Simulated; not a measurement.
**TeRh (P6_3/mmc), a vibration from a frozen displacement**

The calculation used DFT r2SCAN, scalar-relativistic, plane waves, PAW. Cutoff 500 eV, Γ-centred 12×12×8 k-points, Gaussian smearing of 0.15 eV. Spin–orbit coupling is left out, which matters for the heavy elements here. No spin polarisation. Energies are free energies at this smearing, counted from the undisturbed cell; pressure is positive in compression.

The undisturbed cell (as given, not relaxed at this level; it stands at 3.4 GPa, and it needn't be the usual structure):

```
Te Rh
1.0
     3.99000    0.00000    0.00000
    -1.99500    3.45544    0.00000
     0.00000    0.00000    5.66000
Te Rh
2 2
Direct
  0.33333 0.66667 0.25000
  0.66667 0.33333 0.75000
  0.00000 0.00000 0.00000
  0.00000 0.00000 0.50000
```

Every Rh atom is moved by x along the Cartesian unit vector (0.707, -0.707, 0.000); the cell and all other atoms stay fixed. The cell's volume is 78.04 Å³; the moved atoms weigh 205.811 u together and the others 255.200 u.

```
  x (Å)  ΔE (meV/cell) total force on the moved atoms along the move (eV/Å) pressure (GPa)
-0.1000          55.23                                                1.1298          4.0392
-0.0500          13.58                                                0.5463          3.5786
 0.0000           0.00                                                0.0000          3.4254
 0.0750          30.76                                               -0.8307          3.7698
```

Question: What frequency belongs to this motion?

Answer: The force constant is k = −dF/dx = 10.986 eV/Å², from the parabola through x = -0.0500, 0 and 0.0750. In every cell the moved atoms swing against the rest, so the mass is μ = m₁m₂/(m₁ + m₂) = 113.930 u, and ν̃ = 521.5 cm⁻¹ × √(|k|/μ) = 162 cm⁻¹, at this cell's pressure of 3.4 GPa. To first order in x, and within 1 %, the force on every atom lies along the move and, within each of the two groups, in proportion to the atom's mass, so this is itself a mode at the zone centre of this cell.

Question: How far does the harmonic law reach?

Answer: At x = -0.100 Å, kx²/2 = 54.93 meV against the computed 55.23 meV (+0.5 %): the well is still close to harmonic there.

In a metal these slopes depend on the k mesh and the smearing.

Timing: 4 of the runs behind this (r2SCAN single point; inputs of 4 atoms) needed 45 s to 4.2 min of wall time each, on one thread of Arm Neoverse V1. Launch command: `dft run input.yaml --threads 1 --pin off --max-ram 2560MiB --backend cpu --events-out ev --progress --plain --runs-dir out`. The hosts were shared with other jobs. The program was a development build.
